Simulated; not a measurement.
This was printed by a script on the program, Python API, for a test of the smearing width of AlPt3, space group Pm-3m. What did the script look like? Use (first run): LDA, PAW, cutoff 476 eV, 6×6×6 k-points, Gaussian smearing of 0.3 eV. The script varies width (eV): 0.3, 0.2, 0.1, 0.05.

```cif
data_structure
_symmetry_space_group_name_H-M 'P 1'
_symmetry_Int_Tables_number 1
_cell_length_a 3.8899
_cell_length_b 3.8899
_cell_length_c 3.8899
_cell_angle_alpha 90.000
_cell_angle_beta 90.000
_cell_angle_gamma 90.000
_cell_volume 58.86
loop_
_atom_site_label
_atom_site_type_symbol
_atom_site_fract_x
_atom_site_fract_y
_atom_site_fract_z
_atom_site_occupancy
Al1 Al 0.00000 0.00000 0.00000 1
Pt1 Pt 0.00000 0.50000 0.50000 1
Pt2 Pt 0.50000 0.50000 0.00000 1
Pt3 Pt 0.50000 0.00000 0.50000 1
```

`python alpt3_smear.py` gives:
```text
|   width (eV) |   F/atom (eV) |   iterations |   k-points |
|--------------|---------------|--------------|------------|
|       0.3000 |    -9312.6811 |            7 |         20 |
|       0.2000 |    -9312.6723 |            7 |         20 |
|       0.1000 |    -9312.6662 |            8 |         20 |
|       0.0500 |    -9312.6643 |            8 |         20 |
0.3: -16.83 meV/atom
0.2: -8.05 meV/atom
0.1: -1.90 meV/atom  (within 2 meV)
```

One script that gives this output:

`alpt3_smear.py`:
```python
"""How the energy of AlPt3 depends on the smearing."""

import dft as az
from tabulate import tabulate


def main() -> None:
    system = (
        az.Lattice.from_parameters(3.889932, 3.889932, 3.889932, alpha=90.0, beta=90.0, gamma=90.0)
        .atom("Al", (0.0, 0.0, 0.0))
        .atom("Pt", (0.0, 0.5, 0.5))
        .atom("Pt", (0.5, 0.5, 0.0))
        .atom("Pt", (0.5, 0.0, 0.5))
    )

    calc = (
        system.calculation()
        .kpoints(6, 6, 6, center="gamma")
        .pseudopotentials("paw")
        .scf(tolerance=1e-09)
        .basis(35 * az.Ry)
        .functional(az.Functional.LDA)
    )

    rows = []
    for value in [0.3, 0.2, 0.1, 0.05]:
        data = calc.occupations("gaussian", width=value).run().report
        rows.append((value, data["free_energy_ev"] / len(data["lattice"]["sites"]), data["n_iterations"], data["n_kpoints"]))

    print(tabulate(rows, headers=["width (eV)", "F/atom (eV)", "iterations", "k-points"], floatfmt=".4f", tablefmt="github"))

    # the last row is the reference
    for row in rows[:-1]:
        shift = 1000 * (row[1] - rows[-1][1])
        print(f"{row[0]}: {shift:+.2f} meV/atom" + ("  (within 2 meV)" if abs(shift) < 2 else ""))


if __name__ == "__main__":
    main()
```

Going from 0.05 to 0.3 eV changes F by -16.8 meV an atom. 

Notes:
- The mesh is modest for a metal, so energies can be off by several to tens of meV an atom and pressures by half a GPa or more; differences at equal mesh fare better.
- The free energy holds a sizeable smearing term, which stands for no physical temperature.
- The narrowest width needs the finest mesh, so the last row is no converged reference.
- Spin-orbit coupling, which matters for elements this heavy, is left out.
- This cell is a computed structure, which may not be the phase found in nature.
- Timing: 9.4 s on 1 thread of Arm Neoverse V1 (shared host), peak memory 0.38 GiB.
